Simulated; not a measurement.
A sublattice moved along a line in ScHO$_{2}$

Level of theory: DFT LDA, scalar-relativistic, plane waves, PAW. Settings: plane waves to 420 eV, k-mesh 9×9×9 (Γ-centred), Gaussian smearing 0.05 eV. No spin polarisation. Energies are free energies at this smearing, counted from the undisturbed cell; pressure is positive in compression.

The undisturbed cell (as given, not relaxed at this level; it stands at -9.6 GPa, and it needn't be the usual structure):

```
Sc H O
1.0
     1.61659    0.93334    4.53092
    -1.61659    0.93334    4.53092
     0.00000   -1.86668    4.53092
Sc H O
1 1 2
Direct
  0.00000 0.00000 0.00000
  0.50000 0.50000 0.50000
  0.58970 0.58970 0.58970
  0.41030 0.41030 0.41030
```

Every O atom is moved by x along the Cartesian unit vector (0.577, 0.577, 0.577); the cell and all other atoms stay fixed. At -10 GPa the given cell is far from its own equilibrium, so these figures belong to a strongly strained crystal.

```
  x (Å)  ΔE (meV/cell) force along x on the moved atoms (eV/Å) pressure (GPa)
-0.3000          319.6                                     2.46            -3.8
-0.1500           69.1                                     0.98            -8.2
 0.0000            0.0                                     0.00            -9.6
 0.0750           16.4                                    -0.45            -9.3
 0.2250          166.6                                    -1.65            -6.4
 0.2625          235.5                                    -2.03            -5.2
```

By symmetry 0.3000 repeats -0.3000, -0.2250 repeats 0.2250, 0.1500 repeats -0.1500, -0.0750 repeats 0.0750 in energy, with the opposite slope along the path.

Timing: 6 of the runs behind this (LDA single point; inputs of 4 atoms) took 2.3 to 15 s of wall time each (median 15 s), on one thread (processor not recorded). Launch command: `dft run input.yaml --threads 1 --pin off --max-ram 1228MiB --backend cpu --events-out ev --progress --plain --runs-dir out`. The program was a development build.
